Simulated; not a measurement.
## Ta₂C — 181Ta nuclear quadrupole resonance

Cell: a COD entry, its atoms then relaxed with PBE in this cell.

```yaml
crystal:
  lattice:
    - [3.10590, 0.00000, 0.00000]
    - [-1.55295, 2.68979, 0.00000]
    - [0.00000, 0.00000, 4.94640]
  atoms:
    - { symbol: Ta, position: [0.33333, 0.66667, 0.25331] }
    - { symbol: Ta, position: [0.66667, 0.33333, 0.74669] }
    - { symbol: C, position: [0.00000, 0.00000, 0.00000] }
```

Atoms are numbered from 1 in the order listed; like atoms form one site, named after its first atom.

Level of theory: DFT, PBE, plane waves and PAW (field gradients read without the response of the frozen cores, which leaves them typically 4 to 6 % off), scalar-relativistic, 420 eV cutoff, Γ-centred 10×10×6 k-points, Fermi–Dirac smearing 0.05 eV.

181Ta: I = 7/2, Q = 3170 mb (year-2017 value). Static lattice, zero field.

Problem. At which frequencies do the 181Ta NQR lines lie?

Solution. For I = 7/2 and η = 0 the lines are |C_Q|/14 times 1, 2 and 3; η shifts the lowest up most.

| site | atoms | V_zz (10²¹ V/m²) | C_Q (MHz) | η | line frequencies (MHz) |
| --- | --- | --- | --- | --- | --- |
| Ta | 1, 2 | -7.55 | -579 | 0.00 | 41.3, 82.7, 124.0 |

An axis of threefold or higher order runs through Ta, so V_zz lies along it and η is zero.

The run finds no gap above 0.1 eV (a metal, or nearly one), so the gradients can move by 10 % or more with the k-mesh. Without spin–orbit coupling the gradients at and beside Ta can be off by some per cent, at some sites by more.

The run behind this (3 atoms in its input) needed 4.7 s of wall time on one thread of AMD EPYC 9R14 (Zen 4), with a peak memory of 0.42 GiB. Command: `dft run input.yaml --threads 1 --pin off --max-ram 3072MiB --backend cpu --events-out ev --progress --plain --runs-dir out`. The host was shared, so the time is rough. The program was a development build.
